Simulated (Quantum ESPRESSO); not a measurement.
TlCl:

```
Tl Cl
1.0
     3.83400    0.00000    0.00000
     0.00000    3.83400    0.00000
     0.00000    0.00000    3.83400
Tl Cl
1 1
Direct
  0.00000 0.00000 0.00000
  0.50000 0.50000 0.50000
```

Base run:

```yaml
Program: Quantum ESPRESSO 7.5
Functional: AM05
Potentials_or_basis: PseudoDojo 0.4.1 SR PBE standard
Cutoff: 844 eV
Density_cutoff: 3374 eV
k_mesh: 6 × 6 × 6, shifted
Occupations: fermi-dirac, width 0.05 eV
Spin: no spin polarisation
```

Its results: pressure -0.3 GPa; electronic dielectric tensor (diagonal) 5.36.

Question: After a change of settings the same cell gave: pressure 3.7 GPa; electronic dielectric tensor (diagonal) 5.11. Which change was it?
A. functional from AM05 to BLYP
B. functional from AM05 to PBEsol; potentials or basis from PseudoDojo 0.4.1 SR PBE standard to PseudoDojo 0.4.1 SR PBEsol standard
C. functional from AM05 to LDA; potentials or basis from PseudoDojo 0.4.1 SR PBE standard to PseudoDojo 0.4.1 SR LDA standard
D. functional from AM05 to WC

Answer: A.

BLYP binds less tightly than AM05, so the same cell stands under more pressure.

Caveats: the potentials were made for another functional, which shifts forces and pressure; the cell is more than 3 GPa from zero pressure, which shifts response properties (some runs).

Runs at the PBE level aren't shown here.

Timing: 5 timed runs behind this (inputs of 2 atoms) took 2.3 to 2.6 min of wall time each (median 2.3 min), on one thread of Intel Xeon at 2.5 GHz (Skylake/Cascade Lake). The hosts were shared with other jobs, which can slow a run.
